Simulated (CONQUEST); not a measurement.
# MgTe under changes of volume

One of the cells (33.761 Å³/atom); the others are scaled copies at fixed shape and fractional positions:

```
Te Mg
1.0
     4.57074    0.00000    0.00000
     0.00000    4.57074    0.00000
     0.00000    0.00000    6.46400
Te Mg
2 2
Direct
  0.00000 0.50000 0.75000
  0.50000 0.00000 0.25000
  0.00000 0.00000 0.00000
  0.50000 0.50000 0.50000
```

The cell comes from a database or a generator and needn't be the stable form of this composition.

* Program: CONQUEST 1.3
* Functional: RPBE
* Potentials or basis: PseudoDojo NC PBE, DZ, grid of 48 × 48 × 64 points
* k mesh: 4 × 4 × 3
* Occupations: methfessel-paxton of order 1, width 0.05 eV
* Spin: no spin polarisation

| volume (Å³/atom) | energy over the lowest point (meV/atom) | pressure (GPa) | gap on the mesh (eV) |
| --- | --- | --- | --- |
| 31.735 | 65.55 | 5.4 | 2.61 |
| 32.410 | 45.05 | 4.4 | 2.51 |
| 33.086 | 29.10 | 3.3 | 2.40 |
| 33.761 | ? | ? | ? |
| 34.436 | 8.05 | 1.7 | 2.21 |
| 35.111 | 2.51 | 1.0 | 2.12 |
| 35.787 | 0.00 | 0.3 | 2.03 |

Question: What does the run at 33.761 Å³/atom give?

Answer: Energy over the lowest point 16.90 meV/atom; pressure 2.5 GPa; gap on the mesh 2.31 eV.

Worked out: A Birch-Murnaghan fit of order 3 (a polynomial in V^(-2/3)) to the other rows has its minimum at 36.09 Å³/atom, just outside them, with B0 = V·E''(V) = 33 GPa and B' = 3.9. It gives 16.77 meV/atom at 33.761 Å³/atom, against the run's 16.90, and -dE/dV = 2.5 GPa, against 2.5. A straight line through the other rows of the gap, of slope -4.84 eV per unit of ln V, gives 2.31 eV, against the run's 2.31.

Caveats: the potentials were made for another functional, which shifts forces and pressure; the atomic basis is small; spin-orbit coupling is left out, which moves the levels of the heavy elements; an odd mesh through Γ misses points on the zone boundary, where band edges often lie; the basis of atomic orbitals isn't converged, which shifts pressures, moduli and gaps; the run breaks the cell's symmetry a little.

Run times: 7 timed runs behind this (RPBE equation of state) took 20 to 24 s of wall time each (median 22 s), on one thread of Intel Xeon Platinum 8488C (Sapphire Rapids). Launch command: `OMP_NUM_THREADS=1 Conquest`. The hosts were shared with other jobs, which can slow a run.
